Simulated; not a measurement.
A 5-atom cell of RbCdF₃ (Pm-3m) from a materials database, relaxed with r2SCAN, was run in a plane-wave code under altered settings. All numbers are computed, without spin polarisation but where a row says otherwise.

```yaml
crystal:
  lattice:
    - [4.41459, 0.00000, 0.00000]
    - [0.00000, 4.41459, 0.00000]
    - [0.00000, 0.00000, 4.41459]
  atoms:
    - { symbol: Rb, position: [0.00000, 0.00000, 0.00000] }
    - { symbol: Cd, position: [0.50000, 0.50000, 0.50000] }
    - { symbol: F, position: [0.00000, 0.50000, 0.50000] }
    - { symbol: F, position: [0.50000, 0.00000, 0.50000] }
    - { symbol: F, position: [0.50000, 0.50000, 0.00000] }
```

The base run's other keys:
```yaml
kpoints:
  mp_grid: { grid: [4, 4, 4] }
hamiltonian:
  xc: hse06
scf:
  occupations: { method: fixed }
  n_extra_bands: 5
```

It takes 13 iterations with 1743 plane waves at 420 eV and 10 k points, and leaves a mean stress of +1.31 GPa. The gap over this mesh is 5.234 eV. It ran on 4 threads of Intel(R) Xeon(R) Processor @ 2.50GHz (Skylake/Cascade Lake), on a shared host.

Outcomes, with energy and stress as changes against the base:
```tsv
setting	outcome	ΔF (meV/atom)	Δ mean stress (GPa)	gap on the mesh (eV)	iterations	wall time
PBE hybrid, exx coeff 0.75, omega 0.1 1/Å	converged	–	-3.5	10.797	20	38 s
scf.occupations: fermi_dirac 0.001	converged	0.0	0.0	5.234	12	29 s
```
A dash marks a value that wasn't obtained or can't be compared. Stress is positive in compression. The base took 28 s.

- PBE hybrid, exx coeff 0.75, omega 0.1 1/Å. That is 75 % exact exchange, screened with ω = 0.1 1/Å, against HSE06's 25 % screened at 0.208 1/Å. The mean stress moves by -3.5 GPa and the gap on the mesh by +5.562 eV (to 10.797). Totals of different functionals aren't comparable. The program warns that on this mesh the truncation of the exchange isn't bounded, so part of the change can be an error of the mesh.

Within 1 meV an atom, 0.1 GPa and 0.005 eV of the base stay: scf.occupations: fermi_dirac 0.001.

The runs are scalar-relativistic, without spin-orbit coupling.

The program warns that its thresholds are loose for a hybrid's stress.

The meshes of the hybrids are coarse, so their gaps aren't converged to the digits shown.
